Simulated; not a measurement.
## Settings and field gradients in Y₂Ti₂O₇

Cell: a refined structure from the COD.

Space group Fd-3m:1 (No. 227); a = 10.0986 Å.

| site | Wyckoff | site symmetry | x | y | z |
| --- | --- | --- | --- | --- | --- |
| Y | 16d | .-3m | 0.1250 | 0.1250 | 0.6250 |
| Ti | 16c | .-3m | 0.6250 | 0.6250 | 0.1250 |
| O9 | 48f | 2.mm | 0.9503 | 0.7500 | 0.2500 |
| O21 | 8b | -43m | 0.0000 | 0.0000 | 0.5000 |

One atom of each set is listed; the run and its k-mesh use a cell of 22 atoms with edges of 7.14, 7.14, 7.14 Å.

Reference run. Level of theory: DFT, PBE, plane waves and PAW, scalar-relativistic, 420 eV cutoff, Γ-centred 4×4×4 k-points, Fermi–Dirac smearing 0.02 eV.

It gives V_zz (10²¹ V/m²) Y -13.60 (η 0.00), Ti 3.38 (η 0.00), O9 0.94 (η 0.11), among others. Each of these runs changes the input as listed (caps on SCF iterations aside):

A. total_charge: not typed → 0.5
B. basis.ecutrho_ratio: not typed → 1

(1) How does each run end, and how far do the gradients move?

Results:

(1) 

| run | Y V_zz (η) | Ti V_zz (η) | O9 V_zz (η) | largest change of a gradient tensor, all atoms | note |
| --- | --- | --- | --- | --- | --- |
| A | -14.17 (0.00) | 3.37 (0.00) | 0.17 (0.59) | 0.76 | converged; cell charge +0.5 on a uniform background |
| B | -13.32 (0.00) | 3.96 (0.00) | 0.86 (0.47) | 0.59 | converged; cutoff below the recommended one |

Run A moves them most, on O9 (V_zz from 0.94 to 0.17). Run A holds a charge that the system can't hold, so its numbers aren't properties of the crystal. Run B holds a density cutoff far too low, so its numbers aren't properties of the crystal.

On the reference run: At this cell the principal stresses reach 5 GPa in size with PBE, which can matter for small gradients. The largest force is 0.7 eV/Å, so the atoms aren't at the calculated equilibrium and relaxing them would move these values. Without spin–orbit coupling (the program notes it for Y) the gradients can shift by some per cent, and by up to a factor of two, as the program warns.

Run times: 3 timed runs behind this (inputs of 22 atoms) took 12 to 15 s of wall time each, on one thread of Intel Xeon 6975P-C (Granite Rapids). Launch command: `dft run input.yaml --threads 1 --pin off --max-ram 2560MiB --backend cpu --events-out ev --progress --plain --runs-dir out`. The hosts were shared, and the program was a development build.
